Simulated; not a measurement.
Clean, relaxed (111) surface of ZrS, space group Fm-3m (No. 225) (top face towards +c; atoms held fixed, by place in the list: 1, 2, 3, 4, 5, 6, 7, 8, 9, 10, 11, 12):

```yaml
crystal:
  lattice:
    - [7.39424, 0.00000, 0.00000]
    - [-3.69712, 6.40360, 0.00000]
    - [0.00000, 0.00000, 24.54672]
  atoms:
    - { symbol: S, position: [0.16667, 0.33333, 0.34628] }
    - { symbol: S, position: [0.16667, 0.83333, 0.34628] }
    - { symbol: S, position: [0.66667, 0.33333, 0.34628] }
    - { symbol: S, position: [0.66667, 0.83333, 0.34628] }
    - { symbol: Zr, position: [0.33333, 0.16667, 0.40777] }
    - { symbol: Zr, position: [0.33333, 0.66667, 0.40777] }
    - { symbol: Zr, position: [0.83333, 0.16667, 0.40777] }
    - { symbol: Zr, position: [0.83333, 0.66667, 0.40777] }
    - { symbol: S, position: [0.50000, 0.50000, 0.46926] }
    - { symbol: S, position: [0.50000, 0.00000, 0.46926] }
    - { symbol: S, position: [0.00000, 0.50000, 0.46926] }
    - { symbol: S, position: [0.00000, 0.00000, 0.46926] }
    - { symbol: Zr, position: [0.66667, 0.33333, 0.53338] }
    - { symbol: Zr, position: [0.66667, 0.83333, 0.53338] }
    - { symbol: Zr, position: [0.16667, 0.33333, 0.53338] }
    - { symbol: Zr, position: [0.16667, 0.83333, 0.53338] }
    - { symbol: S, position: [0.83333, 0.66667, 0.59367] }
    - { symbol: S, position: [0.83333, 0.16667, 0.59367] }
    - { symbol: S, position: [0.33333, 0.66667, 0.59367] }
    - { symbol: S, position: [0.33333, 0.16667, 0.59367] }
    - { symbol: Zr, position: [0.00000, 0.50000, 0.64402] }
    - { symbol: Zr, position: [0.00000, 0.00000, 0.64402] }
    - { symbol: Zr, position: [0.50000, 0.50000, 0.64402] }
    - { symbol: Zr, position: [0.50000, 0.00000, 0.64402] }
```

All numbers below come from an electronic-structure code, DFT PBE, scalar-relativistic, plane waves, PAW. Settings: cutoff 420 eV, Γ-centred mesh 6×6×1 on the computed 24-atom cell, Gaussian smearing of 0.10 eV; no spin polarisation. A dipole correction removes the field between periodic images along c.

Br (atom) is adsorbed on the top face, one adsorbate per 47.3 Å², and relaxed from 2 starting sites (fractions of a and b). E_ads counts from the clean slab and the free adsorbate (spin-polarised where it has unpaired electrons); negative means bound. Heights count from the highest slab atom after relaxation. Δφ is the top face's. Δp counts per cell along +c. Bonded neighbours lie within 1.25 times the sum of covalent radii (1.35 for H) and, on that scale, within 12 % of the closest. With the adsorbate the cell is lengthened along c to keep the vacuum.

```csv
start,ends at,E_ads (eV),height (Å),shortest contact,Δφ (eV),Δp (e·Å)
"top (Zr) at (0.00, 0.50)","(0.00, 0.50), 1 bonded neighbour (Zr), largest slab move 0.5 Å",-4.10,2.53,Br–Zr 2.53 Å,+0.29,-0.068
"hollow (Zr-Zr-Zr) at (0.67, 0.83)","(0.67, 0.83), 3 bonded neighbours (Zr)",-4.96,1.82,Br–Zr 2.95 Å,-0.13,+0.028
```

Among the sites tried, the lowest end comes from the hollow (Zr-Zr-Zr) at (0.67, 0.83) start; other sites may lie lower.

Each end is the local minimum or symmetric point that its start leads to. The slab is only 7.5 Å thick, so the energies aren't converged with thickness.

Spin polarisation was left out, and a magnetic state may lie lower.

Wall times, where recorded: PBE cell relaxation (2 atoms), 16 s on one thread of Arm Neoverse V1; PBE single point, 4.4 min on 4 threads (processor not recorded); PBE relaxation (3 runs, 24 to 25 atoms), 3.9 to 6.3 min each on 4 threads of Intel Xeon Platinum 8259CL (Skylake/Cascade Lake). Launch command of the longest: `dft run input.yaml --threads 4 --pin off --max-ram 10240MiB --backend cpu --events-out ev --progress --plain --runs-dir out`. Each time covers all that its run computed. Some hosts were shared with other jobs. The program was a development build.
